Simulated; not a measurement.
GeAs, DFT, LDA, PAW with the program's default frozen-core files, scalar-relativistic, run on 1 thread of Intel(R) Xeon(R) 6975P-C (Granite Rapids) on a shared host.

The cell comes from COD entry 1528444, which wasn't checked; take it as a given geometry. The listed cell was then made from it by scaling, straining or moving an atom.

Command: `dft run input.yaml --threads 1 --pin off --max-ram 3072MiB --backend cpu --events-out ev --progress --plain --runs-dir out`

```yaml
crystal:
  lattice:
    - [-1.89465, 1.89465, 2.916]
    - [1.89465, -1.89465, 2.916]
    - [1.89465, 1.89465, -2.916]
  atoms:
    - { symbol: Ge, position: [0.0, 0.0, 0.0] }
    - { symbol: As, position: [0.414, 0.414, 0.0] }
kpoints:
  mp_grid: { grid: [14, 14, 14] }
scf:
  occupations: { method: fermi_dirac, width: 0.05 }
hamiltonian:
  xc: lda
  pseudopotentials: { kind: paw }
output:
  forces: true
  stress: true
  eigenvalues: true
  efg: { contact_densities: true }
```

(1) How large is the problem that the program sets up?

(2) About how long does it take, and how much memory does it use?

(3) And the same cell and mesh by all-electron PAW (datasets made for this crystal), asked for forces, stress, eigenvalues, efg, on the same hardware?

Results:

(1) 244 irreducible k-points, 821 plane waves at Γ, 19 bands.

(2) 8.8 s of wall time for 7 SCF iterations, with a peak of 0.53 GiB. Times on shared machines scatter by tens of per cent.

(3) 13 s, peak memory 0.57 GiB.
